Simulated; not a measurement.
## ThIr2, a database entry at a rescaled volume

```
CELL_PARAMETERS angstrom
0.00000 3.87995 3.87995
3.87995 0.00000 3.87995
3.87995 3.87995 0.00000
ATOMIC_POSITIONS crystal
Ir 0.62500 0.62500 0.62500
Ir 0.12500 0.62500 0.62500
Ir 0.62500 0.62500 0.12500
Ir 0.62500 0.12500 0.62500
Th 0.00000 0.00000 0.00000
Th 0.25000 0.25000 0.25000
```

Method: PBE, no spin polarisation; PAW, plane waves to 420 eV, 8×8×8 Γ-centred mesh, fermi-dirac occupations (width 0.0406 eV), atoms fixed.

Stress: The pressure is -3.9 GPa (compression positive), so with the atoms held at these fractions the cell would first shrink.
Formation energy: -0.80 eV an atom against the elements' usual phases (free molecules for gases, crystals otherwise, with no correction for O₂ or N₂), so it is bound against them; other compounds may still compete. Relaxing would lower it.
Electronic structure: It is a metal, with about 5.9 states/eV a cell as the mean within 0.25 eV of the Fermi level, mostly Ir d (50 %), Th d (23 %) and Th f (14 %).
Contacts: Ir–Ir at 2.74 Å: least valence density 0.43 e/Å³ and ELF 0.37 there. Ir–Th at 3.22 Å: least valence density 0.23 e/Å³ and ELF 0.23 there. Th–Th at 3.36 Å: least valence density 0.14 e/Å³ and ELF 0.07 there. Both are smooth PAW fields, read partly inside the augmentation spheres.
Charges: Bader charges in e: Th +1.62, Ir -0.81. In the mean Th gives up most and Ir takes most.

Origin: a database entry at a rescaled volume. Caveats: many states at the Fermi level without spin polarisation, so a magnetic state may lie lower.

The run behind this (6 atoms in its input) needed 44 s on one thread (processor not recorded). The program was a development build.
